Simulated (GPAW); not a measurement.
The system is TaS2.

```
Ta S
1.0
     3.35000    0.00000    0.00000
    -1.67500    2.90119    0.00000
     0.00000    0.00000    5.86000
Ta S
1 2
Direct
  0.00000 0.00000 0.00000
  0.66667 0.33333 0.75000
  0.33333 0.66667 0.25000
```

* Program: GPAW 26.7.0
* Task: relaxation of cell and atoms
* Functional: PBEsol
* Dispersion: D4
* Potentials or basis: PAW data sets generated in the run's folder for this functional
* Cutoff: 600 eV
* Basis: pw
* k mesh: 7 × 7 × 4
* Occupations: fermi-dirac, width 0.05 eV
* Spin: no spin polarisation

At the start: pressure 3.1 GPa; volume 18.98 Å³/atom.

Question: Where does the relaxation end?

Answer: Over 12 steps the energy falls by 32.0 meV/atom and the volume is 17.88 Å³/atom (-5.8 %); space group P-3m1 (No. 164, to 0.05 Å).

Step by step:
```csv
step,energy change (eV),largest force (eV/Å),pressure (GPa),volume (Å³)
1,0.0000,1.0120,3.11,56.95
2,-0.0312,0.6746,0.97,57.25
3,-0.0577,0.1206,-2.28,57.55
4,-0.0628,0.0453,-2.52,57.37
5,-0.0808,0.1480,-2.18,56.04
6,-0.0855,0.0713,-1.09,55.40
7,-0.0872,0.0542,-0.05,55.02
8,-0.0878,0.0795,0.14,54.92
9,-0.0912,0.1699,0.92,54.29
10,-0.0939,0.1684,1.09,53.77
11,-0.0956,0.0833,0.60,53.55
12,-0.0961,0.0151,0.10,53.64
```

Final structure:
```yaml
crystal:
  lattice:
    - [3.29556, 0.00000, 0.00000]
    - [-1.64778, 2.85404, 0.00000]
    - [0.00000, 0.00000, 5.70332]
  atoms:
    - { symbol: Ta, position: [0.00000, 0.00000, 0.00000] }
    - { symbol: S, position: [0.66667, 0.33333, 0.72834] }
    - { symbol: S, position: [0.33333, 0.66667, 0.27166] }
```

Caveat: the real-space grid changes only in steps as the cell moves.

The PBEsol+D4 cell relaxation behind this (3 atoms in its input) took 2.5 min (wall time) on one thread of AMD EPYC 9R45 (Zen 5). The host was shared with other jobs.
